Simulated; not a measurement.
Input and command of a plane-wave DFT calculation:

```yaml
crystal:
  lattice:
    - [-2.0777256697, 2.0777256697, 4.8353414836]
    - [2.0777256697, -2.0777256697, 4.8353414836]
    - [2.0777256697, 2.0777256697, -4.8353414836]
  atoms:
    - { symbol: Ca, position: [0.0, 0.0, 0.0] }
    - { symbol: P, position: [0.61189868, 0.61189868, 0.0] }
    - { symbol: P, position: [0.38810132, 0.38810132, 0.0] }
    - { symbol: Pd, position: [0.75, 0.25, 0.5] }
    - { symbol: Pd, position: [0.25, 0.75, 0.5] }
basis:
  ecutwfc: 420
kpoints:
  mp_grid: { grid: [6, 6, 6] }
hamiltonian:
  xc: pbe
scf:
  occupations: { method: gaussian, width: 0.1 }
  lower_state_search: "off"
output:
  forces: true
  stress: true
  eigenvalues: true
```

```bash
dft run input.yaml --threads 1 --pin off --max-ram 2560MiB --backend cpu --events-out ev --progress --plain --runs-dir out
```

Processor: Arm Neoverse V1, 1 thread, on a host shared with other jobs.

Q: How long does it run, and how much memory does it take?

A: About 5.4 s on 1 thread of Arm Neoverse V1, with other jobs on the host, peak memory 0.39 GiB. It solves 34 bands at 30 k points (the mesh reduced by symmetry) with about 1653 plane waves, in 8 SCF iterations.
